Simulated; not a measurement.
**LiMg: how the k-point mesh moves the results**

Computed with DFT PBE, scalar-relativistic, plane waves, PAW.

```cif
data_structure
_symmetry_space_group_name_H-M 'P 1'
_symmetry_Int_Tables_number 1
_cell_length_a 3.4153
_cell_length_b 3.4153
_cell_length_c 3.4153
_cell_angle_alpha 90.000
_cell_angle_beta 90.000
_cell_angle_gamma 90.000
_cell_volume 39.84
loop_
_atom_site_label
_atom_site_type_symbol
_atom_site_fract_x
_atom_site_fract_y
_atom_site_fract_z
_atom_site_occupancy
Li1 Li 0.00000 0.00000 0.00000 1
Mg1 Mg 0.50000 0.50000 0.50000 1
```

The plane-wave cutoff is 420 eV. The occupation rule is Gaussian smearing, 0.1 eV and the spin treatment is unpolarised.

The atoms stay fixed while the k-point mesh is varied. ΔE is the energy extrapolated to zero smearing, less that of the reference run (18×18×18). The cell isn't necessarily relaxed at this level. The meshes are Γ-centred. Pressure is positive in compression.

```tsv
mesh	ΔE (meV/atom)	P (GPa)	irreducible points
1×1×1	207	5.18	1
2×2×2	?	?	?
4×4×4	?	?	?
6×6×6	28.6	0.47	20
8×8×8	-2.57	0.35	35
10×10×10	?	?	?
12×12×12	1.03	0.38	84
14×14×14	-0.26	0.39	120
16×16×16	-0.69	0.36	165
18×18×18	0.00	0.39	220
```

Task: Fill in the withheld rows.

Result: The withheld rows:

| mesh | ΔE (meV/atom) | P (GPa) | irreducible points |
| --- | --- | --- | --- |
| 2×2×2 | 211 | -1.05 | 4 |
| 4×4×4 | -21.0 | -0.17 | 10 |
| 10×10×10 | -3.55 | 0.33 | 56 |

Timing: 10 timed runs behind this (PBE single point; inputs of 2 atoms) needed 0.25 to 2.3 s of wall time each (median 0.66 s), on 2 threads (processor not recorded). The program was a development build.
